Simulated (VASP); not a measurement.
# Ca3BiN in VASP: how settings move the PBE single point

Aim: see what changed inputs do to the PBE single point of Ca3BiN, database structure.

Code: VASP 6.6.1. PAW datasets, plane waves. Spin-unpolarised throughout; all numbers are computed.

## 1. The system as given

The cell comes from an earlier relaxation with r2SCAN in another program.

It is cubic, Pm-3m (No. 221); a = 4.886 Å in the conventional setting, 23.33 Å³ an atom. Near Ca stand 2 N at 2.44 Å and 4 Bi at 3.45 Å; near Bi stand 12 Ca at 3.45 Å; near N stand 6 Ca at 2.44 Å.

Coordinates:

```
CELL_PARAMETERS angstrom
4.88588 0.00000 0.00000
0.00000 4.88588 0.00000
0.00000 0.00000 4.88588
ATOMIC_POSITIONS crystal
Ca 0.50000 0.00000 0.50000
Ca 0.00000 0.50000 0.50000
Ca 0.50000 0.50000 0.00000
Bi 0.00000 0.00000 0.00000
N 0.50000 0.50000 0.50000
```

## 2. The reference run

INCAR reads:

```
ENCUT = 520.000000
SIGMA = 0.020000
EDIFF = 1.00e-07
GGA = PE
PREC = Accurate
IBRION = -1
ISIF = 2
ISMEAR = -1
NBANDS = 33
NELM = 120
NSW = 0
LASPH = .TRUE.
LCHARG = .FALSE.
LWAVE = .FALSE.
LREAL = .FALSE.
```

KPOINTS reads:

```
KPOINTS created by Atomic Simulation Environment
0
Gamma
6 6 6
0 0 0
```

POSCAR reads:

```
Ca Bi N
 1.0000000000000000
     4.8858810192049846   -0.0000000000000000   -0.0000000000000000
    -0.0000000000000000    4.8858810192049846    0.0000000000000000
    -0.0000000000000000    0.0000000000000000    4.8858810192049846
 Ca  Bi  N
   3   1   1
Cartesian
  2.4429405096024923 -0.0000000000000000  2.4429405096024923
 -0.0000000000000000  2.4429405096024923  2.4429405096024923
  2.4429405096024923  2.4429405096024923 -0.0000000000000000
  0.0000000000000000  0.0000000000000000  0.0000000000000000
  2.4429405096024923  2.4429405096024923  2.4429405096024923
```

A file KPOINTS_OPT adds named points for the levels; it doesn't enter the self-consistent loop.

Potentials: the recommended PBE PAW datasets, 50 valence electrons.

Started as:

```
mpirun -np 1 vasp_std
```

## 3. Try 1

INCAR reads:

```
ENCUT = 520.000000
SIGMA = 0.020000
EDIFF = 1.00e-07
PREC = Accurate
IBRION = -1
ISIF = 2
ISMEAR = -1
NBANDS = 33
NSW = 0
LASPH = .TRUE.
LCHARG = .FALSE.
LWAVE = .FALSE.
LREAL = .FALSE.
IVDW = 10
METAGGA = MBJ
NELM = 88
```

KPOINTS is that of step 2.

POSCAR is that of step 2.

## 4. Try 2

INCAR, as its differences from that of step 2:

```diff
@@ -14,2 +14,3 @@
 LWAVE = .FALSE.
-LREAL = .FALSE.
+LREAL = Auto
+ADDGRID = .TRUE.
```

KPOINTS is that of step 2.

POSCAR is that of step 2.

## 5. Try 3

INCAR reads:

```
ENCUT = 520.000000
EDIFF = 1.00e-07
GGA = PE
PREC = Accurate
IBRION = -1
ISIF = 2
NBANDS = 33
NSW = 0
LASPH = .TRUE.
LCHARG = .FALSE.
LWAVE = .FALSE.
LREAL = .FALSE.
ISMEAR = -5
SIGMA = 0.005
NELM = 51
```

KPOINTS is that of step 2.

POSCAR is that of step 2.

**Question.** What will these runs give? Wanted: for each run, changed; ending; energy change; pressure; electronic steps; usable.

As calculated:

| run | changed | ending | energy change (meV/atom) | pressure (GPa) | gap on the mesh (eV; negative: overlap) | electronic steps | time | usable |
| --- | --- | --- | --- | --- | --- | --- | --- | --- |
| ref. | – | converged | 0 | 1.1 | 0.36 | 17 | 79 s | yes |
| 1 | IVDW = 10, METAGGA = MBJ, NELM = 88 | refused | – | – | – | – | 0.9 s | no |
| 2 | LREAL = Auto, ADDGRID = .TRUE. | converged | -0.2 | 1.1 | 0.36 | 17 | 99 s | yes |
| 3 | ISMEAR = -5, SIGMA = 0.005, NELM = 51 | converged | 0.0 | 1.1 | 0.36 | 17 | 79 s | yes |

Of 3 altered inputs, 1 gave no result, 2 gave usable results. Among the usable ones with comparable energies, «LREAL = Auto, ADDGRID = .TRUE.» moves the energy most, by -0.2 meV/atom.

Spin-orbit coupling is left out, though the cell holds Bi; it can move the gap.
